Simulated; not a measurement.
Input and output of a single-point calculation on TeO2 (P4_12_12) from a database of computed structures (PBE). The cell was relaxed with r2SCAN and then strained (isotropic +3.0 % on every length), with the atoms relaxed again with r2SCAN; k points keep the names of the unstrained zone.

Input (YAML):
```yaml
crystal:
  lattice:
    - [4.9898284951, 0.0, 0.0]
    - [0.0, 4.9898284951, 0.0]
    - [0.0, 0.0, 7.9350565038]
  atoms:
    - { symbol: Te, position: [0.9549821672, 0.9549821672, 0.5] }
    - { symbol: Te, position: [0.5450178328, 0.4549821672, 0.75] }
    - { symbol: Te, position: [0.4549821672, 0.5450178328, 0.25] }
    - { symbol: Te, position: [0.0450178328, 0.0450178328, 0.0] }
    - { symbol: O, position: [0.7270265051, 0.8575248923, 0.3221261787] }
    - { symbol: O, position: [0.2729734949, 0.1424751077, 0.8221261787] }
    - { symbol: O, position: [0.8575248923, 0.7270265051, 0.6778738213] }
    - { symbol: O, position: [0.3575248923, 0.7729734949, 0.0721261787] }
    - { symbol: O, position: [0.1424751077, 0.2729734949, 0.1778738213] }
    - { symbol: O, position: [0.2270265051, 0.6424751077, 0.4278738213] }
    - { symbol: O, position: [0.7729734949, 0.3575248923, 0.9278738213] }
    - { symbol: O, position: [0.6424751077, 0.2270265051, 0.5721261787] }
kpoints:
  mp_grid: { grid: [6, 6, 4] }
  band_path:
    path:
      - [0.0, 0.0, 0.0]
      - [0.0, 0.5, 0.0]
      - [0.5, 0.5, 0.0]
      - [0.0, 0.0, 0.5]
      - [0.0, 0.5, 0.5]
      - [0.5, 0.5, 0.5]
      - [0.0, 0.260417, 0.0]
      - [0.244792, 0.244792, 0.0]
    npoints: 1
hamiltonian:
  xc: pbe
scf:
  occupations: { method: fermi_dirac, width: 0.02 }
  n_extra_bands: 7
output:
  forces: true
  stress: true
  eigenvalues: true
```

Wall time 4.7 s on 1 × NVIDIA H100 80GB HBM3 with 2 threads of AMD EPYC 7R13 Processor (Zen 3), on a shared host; peak host memory 1 GiB.

Task: What does the program print?

Result: What the program printed (shortened):
```
scf.n_extra_bands = 7 over 56 filled bands (N_el = 112.0): the run solves 63 bands
Functional definition: PBE
Crystal: 12 atoms, lattice volume = 197.570 Å³
Basis set: ecut = 420 eV, 3887 PW (Γ)
Symmetry: 8 space group operations
Space group: P41212 (ITA 92)
k-points: 30 of 144 (time reversal used)
preconditioner: auto → Resta (q_TF=auto, 2.482 Å⁻¹)  ε∞=4.9  [insulator: Δε(μ)=3.043 eV  σ=0.020 eV  ℏωp=22.4 eV]
Free energy (F): -32451.169813 eV
Fermi energy:    8.049259 eV
--- Forces (eV/Å), atoms counted from 1 ---
  atom   1  Te      0.43802      0.43802      0.00000
  atom   2  Te    -0.43802      0.43802      0.00000
  atom   3  Te      0.43802    -0.43802      0.00000
  atom   4  Te    -0.43802    -0.43802      0.00000
  atom   5  O     -0.15654      0.02793    -0.40343
  atom   6  O       0.15654    -0.02793    -0.40343
  atom   7  O       0.02793    -0.15654      0.40343
  atom   8  O       0.02793      0.15654    -0.40343
  atom   9  O     -0.02793      0.15654      0.40343
  atom  10  O     -0.15654    -0.02793      0.40343
  atom  11  O       0.15654      0.02793      0.40343
  atom  12  O     -0.02793    -0.15654    -0.40343
--- Stress (GPa, compression-positive) ---
        2.373169       0.000000       0.000000
        0.000000       2.373169       0.000000
        0.000000       0.000000       3.138359
  P = ⅓ Tr σ = 2.6282 GPa (26.282 kbar)
```
Only the leading digits can be foreseen; the rest is this run's record.

The file bands.tsv (bands near the Fermi energy, numbered from 0, rounded):
```tsv
# k_distance	band_51	band_52	band_53	band_54	band_55	band_56	band_57	band_58	band_59
# fermi_ev = 8.049259
# [0, 0, 0] at k_distance = 0.000000
# [0, 0.5, 0] at k_distance = 0.629599
# [0.5, 0.5, 0] at k_distance = 1.259199
# [0, 0, 0.5] at k_distance = 2.233641
# [0, 0.5, 0.5] at k_distance = 2.863240
# [0.5, 0.5, 0.5] at k_distance = 3.492840
# [0, 0.260417, 0] at k_distance = 4.295432
# [0.244792, 0.244792, 0] at k_distance = 4.604301
# levels_relative_to = fermi_ev
0.000	-2.737	-2.344	-2.297	-2.297	-1.571	1.651	2.609	2.749	2.749
0.630	-2.717	-2.402	-2.402	-1.687	-1.687	1.765	1.765	2.824	2.824
1.259	-2.924	-2.654	-2.654	-1.972	-1.972	2.076	2.076	2.840	2.840
2.234	-2.438	-2.275	-2.275	-1.827	-1.827	2.245	2.245	3.053	3.053
2.863	-2.581	-2.203	-2.203	-2.041	-2.041	2.200	2.200	2.230	2.230
3.493	-2.837	-2.377	-2.377	-2.377	-2.377	2.510	2.510	2.510	2.510
4.295	-2.581	-2.472	-2.267	-2.126	-1.508	1.633	2.144	2.594	3.030
4.604	-2.646	-2.553	-2.190	-1.921	-1.582	1.457	2.462	2.574	3.014
```
In order the rows are Γ, X, M, Z, R, A, Γ–X (0.52), Γ–M (0.49).

The PBE gap is indirect, 2.96 eV (Γ–X (0.52 of the way from Γ) to Γ–M (0.49 of the way from Γ)), below the direct gap of 3.04 eV at Γ–M (0.49 of the way from Γ). The gap is the least over the mesh and the extra points. With the atoms held, the mean pressure is +2.63 GPa (compression positive). The largest force is 0.62 eV/Å.

Calculated for a static, non-magnetic cell.

Spin-orbit coupling is left out, which matters wherever the heavy atoms make up the band edges.
